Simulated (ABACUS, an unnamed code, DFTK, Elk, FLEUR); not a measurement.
# Rh: energy against volume and a worked fit

It takes space group Fm-3m (No. 225, cubic). Conventional cell: a = 3.796 Å, b = 3.796 Å, c = 3.796 Å, α = 90.00°, β = 90.00°, γ = 90.00°. Rh (site symmetry m-3m) is surrounded by 12 Rh at 2.68 Å.

The cell was scaled at fixed shape and fractions and run with FLEUR, all-electron, FLAPW; PBE, k mesh 12 × 12 × 12 on the cell of 1 atom, fermi-dirac occupations of 0.05 eV, no spin polarisation, no spin-orbit coupling. Energies are those that the program minimises, any entropy of the smearing included. For a metal such a mesh isn't converged to the digits shown.

```tsv
V (Å³/atom)	energy over the lowest row (meV/atom)
12.8512	96.37
13.1246	54.44
13.3981	25.38
13.6715	7.51
13.9449	0.00
14.2183	?
14.4918	10.59
```

**Question.** Fit the third-order Birch-Murnaghan form, give V0, B0 and B′, and predict the energy left open.

**Answer.** With y = (V0/V)^(2/3), E = E0 + (9 V0 B0/16) [(y - 1)³ B′ + (y - 1)² (6 - 4y)]. Least squares through the rows shown give V0 = 14.0375 Å³/atom, E0 = -0.55 meV, B0 = 259.0 GPa (1 eV/Å³ = 160.218 GPa) and B′ = 5.08, with a largest miss of 0.08 meV, so B0 and B′ are loose. At V = 14.2183 the form with these constants gives 1.28 meV; the run gave 1.33 meV an atom. Other set-ups at this level, from all their volumes (Å³/atom, GPa): ABACUS, PseudoDojo NC SR 0.4.1 PBE standard, plane waves: V0 14.062, B0 257.8; the unnamed code, unnamed-code PAW (earlier soft set): V0 14.038, B0 258.3; DFTK, PseudoDojo SR PBE 0.4.1 standard (PBE): V0 14.055, B0 258.3; Elk, all-electron APW+lo, large basis: V0 14.034, B0 258.8. Measured volume: 13.75 Å³/atom at 298.15 K (a printed reference work), so the fit lies +2.1 % from it. The runs are for a static lattice.

Wall times, where recorded: PBE equation of state in the unnamed code, 6.1 s on one thread. The hosts were shared with other jobs. The unnamed code was a development build.
